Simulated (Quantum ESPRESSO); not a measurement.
The system is CuCl2.

```
Cu Cl
1.0
     4.52065    0.00000    0.00000
     0.00000    4.52065    0.00000
     0.00000    0.00000    4.31771
Cu Cl
1 2
Direct
  0.00000 0.00000 0.00000
  0.00000 0.50000 0.00000
  0.50000 0.00000 0.00000
```

Measurements of this composition are mostly on another form, of space group No. 12.

- Program: Quantum ESPRESSO 7.5
- Task: single point
- Functional: PBE
- Potentials or basis: SSSP 1.3 efficiency PBE
- Cutoff: 748 eV
- Density cutoff: 5987 eV
- k mesh: 6 × 6 × 6
- Occupations: fermi-dirac, width 0.05 eV
- Spin: no spin polarisation

On this cell: pressure 0.2 GPa; largest force under 0.003 eV/Å; band gap on the k mesh none (metal or under the smearing width).

The same run follows on a disturbed copy (atoms moved at random, drawn with an rms of 0.05 Å):

```
CELL_PARAMETERS angstrom
4.52065 0.00000 0.00000
0.00000 4.52065 0.00000
0.00000 0.00000 4.31771
ATOMIC_POSITIONS crystal
Cu 0.99117 0.00023 0.01058
Cl 0.00868 0.50005 0.00002
Cl 0.50741 0.00761 0.00082
```

Question: What changes?

Answer: The energy (extrapolated to zero smearing) moves by +5.7 meV/atom; pressure 0.4 GPa; largest force 0.587 eV/Å; band gap on the k mesh none (metal or under the smearing width).

Forces in eV/Å, atoms in the order of the input:
```
Cu   0.501 -0.048  0.036
Cl   0.086  0.064 -0.019
Cl  -0.587 -0.017 -0.018
```

Stress tensor (GPa, compression positive):
```
 0.84 -0.03  0.04
-0.03  0.19  0.00
 0.04  0.00  0.21
```

Caveats: an odd number of electrons without spin polarisation forces a metal; a magnetic or distorted state may lie lower; the run has no spin polarisation; semilocal functionals often make such compounds metallic where correlation or magnetic order opens a gap, which also shifts bond lengths; this functional lacks dispersion, which binds the layers, so the pressure and a relaxed spacing across them are unreliable (some runs).

Of two timed runs behind this (PBE single point; inputs of 3 atoms), the shorter took 72 s of wall time and the longer 2.4 min, on one thread of Intel Xeon Platinum 8488C (Sapphire Rapids). Launch command of the longer: `OMP_NUM_THREADS=1 pw.x -in pw.in > pw.out`. The hosts were shared, so the times are rough.
